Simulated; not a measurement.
# Convergence of ZrIr with the plane-wave cutoff

Computed with DFT PBE, scalar-relativistic, plane waves, PAW.

```
Zr Ir
1.0
     3.31255    0.03568   -0.01628
     0.03568    3.36852   -0.01467
    -0.01628   -0.01467    3.30202
Zr Ir
1 1
Direct
  0.49875 0.50286 0.49693
  0.99616 0.99731 0.02139
```

The Γ-centred k-mesh is 8×8×8 and the occupation rule is Gaussian smearing, 0.1 eV. The spin treatment is unpolarised and the valence charge of the PAW sets is Zr 12, Ir 17.

The atoms stay fixed while the plane-wave cutoff is varied. ΔE is the energy extrapolated to zero smearing, less that of the reference run (600 eV). The cell was strained and its atoms displaced at random, so that forces don't vanish. Spin–orbit coupling is left out. Pressure is positive in compression and holds a correction for the finite cutoff (Pulay stress).

```tsv
cutoff (eV)	ΔE (meV/atom)	P (GPa)	largest change of a force component (eV/Å)	plane waves at Γ
200	5491	4.93	0.028	251
250	866	-4.01	0.099	343
300	99.9	-3.33	0.010	447
350	7.87	-3.20	0.001	535
420	1.61	-3.24	0.000	739
600	0.00	-3.25	0.000	1239
```

Time and hardware: 6 timed runs behind this (PBE single point; inputs of 2 atoms) needed 2.8 to 9.9 s of wall time each (median 4.1 s), on 2 threads (processor not recorded). The program was a development build.
